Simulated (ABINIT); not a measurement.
# HfTe2 (P-3m1) in ABINIT: equation of state

How stiff is HfTe2 in PBE, and what volume does it want? The cell is scaled to several volumes.

All numbers are computed with ABINIT 10.8.3 (patched build); they aren't measurements. Logs are shortened: lines on timing, memory, paths and dates and some standing lists are left out, and cuts for length are marked. The log counts tension as positive stress, the text compression.

**1. Starting point**

It takes space group P-3m1 (No. 164, trigonal). The conventional cell has a = 3.992 Å, b = 3.992 Å, c = 7.032 Å, α = 90.00°, β = 90.00°, γ = 120.00°. Around Hf (site symmetry -3m) lie 6 Te at 2.89 Å. Te (site symmetry 3m) is surrounded by 3 Hf at 2.89 Å.

The cell is a database's computed one.

**2. Equation of state, PBE**

The input, run.abi:

```
# Datasets: one volume each
ndtset 7
getwfk -1
scalecart1 3*0.9795861087
scalecart2 3*0.9864848297
scalecart3 3*0.9932883884
scalecart4 3*1.0000000000
scalecart5 3*1.0066227096
scalecart6 3*1.0131594038
scalecart7 3*1.0196128224

# Pseudopotentials
pp_dirpath "./"
pseudos "Hf.GGA_PBE-JTH.xml, Te.GGA_PBE-JTH.xml"

# Structure
acell 7.5445428678 7.5445428679 13.2892395309
rprim
     1.0000000000     0.0000000000     0.0000000000
    -0.5000000000     0.8660254038     0.0000000000
     0.0000000000     0.0000000000     1.0000000000
ntypat 2
znucl 72 52
natom 3
typat 1 2 2
xred
     0.0000000000     0.0000000000     0.0000000000
     0.6666666667     0.3333333333     0.7526993500
     0.3333333333     0.6666666667     0.2473006500

# Plane-wave basis
ecut 517.016339 eV
pawecutdg 38.0

# k points
kptopt 1
ngkpt 8 8 4
nshiftk 1
shiftk 0.0 0.0 0.0

# Exchange and correlation
ixc 11

# Bands and occupations
nband 16
occopt 3
tsmear 0.05 eV

# SCF cycle
nstep 100
tolvrs 1.0e-9

# Output
iomode 3
prtwf 1
prtden 0
prteig 0
prtebands 0
```

Potentials or basis: JTH PAW PBE v2.0.

Launch:

```console
$ abinit run.abi > log 2>&1
```

run.abo:

```text
.Version 10.8.3 of ABINIT
 DATASET    1 : space group P-3 m 1 (#164); Bravais hP (primitive hexag.)
================================================================================
 Values of the parameters that define the memory need for DATASET  1.
     intxc =       0    ionmov =       0      iscf =      17    lmnmax =      18
     lnmax =       6     mgfft =      54  mpssoang =       3    mqgrid =    3613
     natom =       3  nloc_mem =       2    nspden =       1   nspinor =       1
    nsppol =       1      nsym =      12    n1xccc =       1    ntypat =       2
    occopt =       3   xclevel =       2
       mpw =        2452          nfft =       48600          nkpt =          35
 PAW method is used; the additional fine FFT grid is defined by:
   mgfftf=        75    nfftf =    151875
================================================================================
================================================================================
[... 71 lines left out ...]
 DATASET    7 : space group P-3 m 1 (#164); Bravais hP (primitive hexag.)
================================================================================
 Values of the parameters that define the memory need for DATASET  7.
     intxc =       0    ionmov =       0      iscf =      17    lmnmax =      18
     lnmax =       6     mgfft =      54  mpssoang =       3    mqgrid =    3761
     natom =       3  nloc_mem =       2    nspden =       1   nspinor =       1
    nsppol =       1      nsym =      12    n1xccc =       1    ntypat =       2
    occopt =       3   xclevel =       2
       mpw =        2775          nfft =       55296          nkpt =          35
 PAW method is used; the additional fine FFT grid is defined by:
   mgfftf=        80    nfftf =    162000
================================================================================
================================================================================

--------------------------------------------------------------------------------
------------- Echo of variables that govern the present computation ------------
--------------------------------------------------------------------------------
 -outvars: echo values of preprocessed input variables --------
            acell      7.5445428678E+00  7.5445428679E+00  1.3289239531E+01 Bohr
              amu      1.78490000E+02  1.27600000E+02
             ecut      1.90000000E+01 Hartree
           getwfk          -1
              ixc          11
           jdtset        1    2    3    4    5    6    7
         kptrlatt        8    0    0      0    8    0      0    0    4
          kptrlen1     5.20718178E+01
          kptrlen2     5.24385328E+01
          kptrlen3     5.28001893E+01
          kptrlen4     5.31569581E+01
          kptrlen5     5.35090012E+01
          kptrlen6     5.38564720E+01
          kptrlen7     5.41995161E+01
            natom           3
            nband          16
           ndtset           7
            ngfft1         30      30      54
            ngfft2         30      30      54
            ngfft3         30      30      54
[... 87 lines left out ...]
                       3.8462563236E+00  2.2206371239E+00  1.0198985135E+01
                      -3.3986881689E-11  4.4412742477E+00  3.3508938905E+00
             xred      0.0000000000E+00  0.0000000000E+00  0.0000000000E+00
                       6.6666666667E-01  3.3333333333E-01  7.5269935000E-01
                       3.3333333333E-01  6.6666666667E-01  2.4730065000E-01
            znucl       72.00000   52.00000

================================================================================

 chkinp: Checking input parameters for consistency, jdtset=   1.

 chkinp: Checking input parameters for consistency, jdtset=   2.
[... 52 lines left out ...]
- pspini: atom type   2  psp file is ./Te.GGA_PBE-JTH.xml
 Pseudopotential format is: paw10
 basis_size (lnmax)=  4 (lmn_size=  8), orbitals=   0   0   1   1
 Spheres core radius: rc_sph= 2.31107438
 Shapefunction is SIN type: shapef(r)=[sin(pi*r/rshp)/(pi*r/rshp)]**2
 Radius for shape functions =  2.10488624
 Compensation charge density is not taken into account in XC energy/potential

   7.51578292E+03                                ecore*ucvol(ha*bohr**3)
--------------------------------------------------------------------------------

[... 1413 lines left out ...]
-Cartesian components of stress tensor (GPa)         [Pressure= -2.5167E+00 GPa]
- sigma(1 1)=  2.79875097E+00  sigma(3 2)=  0.00000000E+00
- sigma(2 2)=  2.79875094E+00  sigma(3 1)=  0.00000000E+00
- sigma(3 3)=  1.95259469E+00  sigma(2 1)=  3.53079540E-09

== END DATASET(S) ==============================================================
================================================================================

 -outvars: echo values of variables after computation  --------
            acell      7.5445428678E+00  7.5445428679E+00  1.3289239531E+01 Bohr
           etotal1    -6.6765740261E+01
           etotal2    -6.6767571906E+01
           etotal3    -6.6768733934E+01
           etotal4    -6.6769289804E+01
           etotal5    -6.6769308374E+01
           etotal6    -6.6768827521E+01
           etotal7    -6.6767913902E+01
            fcart1    -0.0000000000E+00  4.4874712483E-28  1.1564823173E-18
                       1.4573490375E-28  8.6944755436E-28 -1.7732084010E-02
                      -1.4573490375E-28 -1.3181946792E-27  1.7732084010E-02
            fcart2    -4.8238581735E-29 -2.7850558150E-29 -0.0000000000E+00
                      -4.8238581735E-29  3.0635613964E-28 -1.2816034203E-02
                       9.6477163470E-29 -2.7850558149E-28  1.2816034203E-02
            fcart3     9.5816340236E-29 -3.8723712878E-28 -0.0000000000E+00
                      -4.7908170118E-29 -1.3829897457E-28 -8.2729112682E-03
                      -4.7908170118E-29  5.2553610335E-28  8.2729112682E-03
            fcart4     4.7586629088E-29  2.7474153113E-29 -0.0000000000E+00
[... 52 lines left out ...]
           xangst3     0.0000000000E+00  0.0000000000E+00  0.0000000000E+00
                       1.9828023552E+00  1.1447714736E+00  5.2577285666E+00
                      -1.7520795903E-11  2.2895429472E+00  1.7274356515E+00
           xangst4     0.0000000000E+00  0.0000000000E+00  0.0000000000E+00
                       1.9962000748E+00  1.1525066506E+00  5.2932548372E+00
                      -1.7639629021E-11  2.3050133012E+00  1.7391078680E+00
           xangst5     0.0000000000E+00  0.0000000000E+00  0.0000000000E+00
                       2.0094203282E+00  1.1601393674E+00  5.3283105268E+00
                      -1.7756660451E-11  2.3202787349E+00  1.7506254744E+00
           xangst6     0.0000000000E+00  0.0000000000E+00  0.0000000000E+00
                       2.0224688776E+00  1.1676729510E+00  5.3629109150E+00
                      -1.7871362782E-11  2.3353459020E+00  1.7619934907E+00
           xangst7     0.0000000000E+00  0.0000000000E+00  0.0000000000E+00
                       2.0353511923E+00  1.1751105588E+00  5.3970705042E+00
                      -1.7985083247E-11  2.3502211177E+00  1.7732166818E+00
             xred      0.0000000000E+00  0.0000000000E+00  0.0000000000E+00
                       6.6666666667E-01  3.3333333333E-01  7.5269935000E-01
                       3.3333333333E-01  6.6666666667E-01  2.4730065000E-01
 Calculation completed.
```

It took 6.1 min on 1 thread of Intel Xeon at 2.70GHz, shared host; peak memory 0.21 GiB.

What came out:

```yaml
Equilibrium_volume: 32.70 Å³/atom
Bulk_modulus_at_fixed_shape_and_positions: 58 GPa
Pressure_derivative_of_the_bulk_modulus: 4.3
```

Energy against volume, from the lowest point:
```csv
volume (Å³/atom),energy (meV/atom)
30.416,32.36
31.063,15.75
31.711,5.21
32.358,0.17
33.005,0.00
33.652,4.36
34.299,12.65
```

Caveat: pressures at fixed basis lie under the slope of the energies; the cell was scaled at fixed shape and fractional positions, which overstates the stiffness of a crystal with free parameters, most of all of layers and chains; this functional lacks dispersion, which binds the layers, so the pressure and a relaxed spacing across them are unreliable. The run has no spin-orbit coupling, so splittings on Hf, Te are missing.
